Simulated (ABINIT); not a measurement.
Write the native input for ABINIT 10.8.3 (patched build) that does the following.

- Task: single point
- Functional: PBE
- Potentials or basis: JTH PAW PBE v2.0
- Cutoff: 626 eV
- k mesh: 6 × 6 × 5
- Occupations: fermi-dirac, width 0.05 eV
- Spin: no spin polarisation
- Fine-grid cutoff: 1224.51 eV

SiO2:

```
CELL_PARAMETERS angstrom
4.91656 0.00000 0.00000
-2.45828 4.25786 0.00000
0.00000 0.00000 5.43163
ATOMIC_POSITIONS crystal
Si 0.46275 0.00081 0.65838
Si 0.54026 0.53192 0.00870
Si 0.99486 0.46168 0.32975
O 0.72974 0.14584 0.45459
O 0.86388 0.58409 0.12448
O 0.40572 0.25796 0.78498
O 0.27477 0.41722 0.21532
O 0.59150 0.86766 0.87807
O 0.15500 0.74249 0.55810
```

The cell comes from a database or a generator and needn't be the stable form of this composition.

The cell isn't the ideal one: atoms moved at random, drawn with an rms of 0.05 Å.

The input as run:

run.abi

```
# Pseudopotentials
pp_dirpath "./"
pseudos "Si.GGA_PBE-JTH.xml, O.GGA_PBE-JTH.xml"

# Structure
acell 9.2909477319 9.2909477319 10.2642841343
rprim
     1.0000000000     0.0000000000     0.0000000000
    -0.5000000000     0.8660254038     0.0000000000
     0.0000000000     0.0000000000     1.0000000000
ntypat 2
znucl 14 8
natom 9
typat 1 1 1 2 2 2 2 2 2
xred
     0.4627540000     0.0008120000     0.6583750000
     0.5402600000     0.5319190000     0.0086960000
    -0.0051430000     0.4616750000     0.3297460000
     0.7297350000     0.1458430000     0.4545920000
     0.8638790000     0.5840900000     0.1244800000
     0.4057170000     0.2579620000     0.7849780000
     0.2747730000     0.4172180000     0.2153150000
     0.5914970000     0.8676640000     0.8780690000
     0.1550020000     0.7424920000     0.5580960000
chkprim 0
chksymtnons 0
tolsym 1.0e-6

# Plane-wave basis
ecut 23.0
pawecutdg 45.0
pawxcdev 0
pawovlp 30

# k points
kptopt 1
ngkpt 6 6 5
nshiftk 1
shiftk 0.0 0.0 0.0

# Exchange and correlation
ixc 11

# Bands and occupations
nband 30
occopt 3
tsmear 0.05 eV

# SCF cycle
nstep 100
tolvrs 1.0e-9

# Output
iomode 3
prtwf 0
prtden 0
prteig 0
prtebands 0
```

Potentials or basis: JTH PAW PBE v2.0.

The run is started by

```bash
$ abinit run.abi > log 2>&1
```

It gave:

```yaml
Pressure: 5.3 GPa
Largest_force: 6.491 eV/Å
Band_gap_on_the_k_mesh: 5.59 eV, indirect (least direct gap 5.79 eV)
```

Caveat: an odd mesh through Γ misses points on the zone boundary, where band edges often lie; the atomic spheres overlap.

Run time: 13 min on 1 thread of Arm Neoverse V1, on a shared host, peak memory 0.38 GiB.
